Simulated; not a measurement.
The system is ZrSeS.

```xyz
3
Lattice="3.7500 0.0000 0.0000 -1.8750 3.2476 0.0000 0.0000 0.0000 6.2348" Properties=species:S:1:pos:R:3 pbc="T T T"
Zr    0.0000    0.0000    0.0780
Se    1.8750    1.0825    4.6972
S     0.0000    2.1651    1.4596
```

The cell comes from a database or a generator and needn't be the stable form of this composition.

Base run:

- Program: an electronic-structure code
- Functional: PBEsol
- Potentials or basis: all-electron LAPW, scalar-relativistic
- Cutoff: 213 eV
- Density cutoff: 850 eV
- Basis error allowed: 0.002 eV/atom
- k mesh: 8 × 8 × 5
- Occupations: fermi-dirac, width 0.05 eV
- Spin: no spin polarisation

Its results: band gap on the k mesh 0.65 eV, indirect (least direct gap 1.22 eV); pressure -2.4 GPa; largest force 0.176 eV/Å.

**Question.** The run is repeated on the same cell with these changes: hubbard terms from none to Zr d U = 8 eV. What comes out?

**Answer.** Band gap on the k mesh 2.40 eV, indirect (least direct gap 3.05 eV); pressure 5.2 GPa; largest force 0.514 eV/Å.

The U term pushes filled and empty states of the shell apart.

Caveats: this functional lacks dispersion, which binds the layers, so the pressure and a relaxed spacing across them are unreliable; U is the effective U less J, on atomic orbitals that reach past the spheres (some runs); an odd mesh through Γ misses points on the zone boundary, where band edges often lie (some runs).

Not every run made on this cell is shown here.

Of two timed runs behind this (inputs of 3 atoms), the shorter took 16 s of wall time and the longer 28 s, on 2 threads of Intel Xeon Platinum 8259CL (Skylake/Cascade Lake) or Intel Xeon Platinum 8488C (Sapphire Rapids). Of these: PBEsol band structure, 16 s. The hosts were shared with other jobs. The program was a development build.
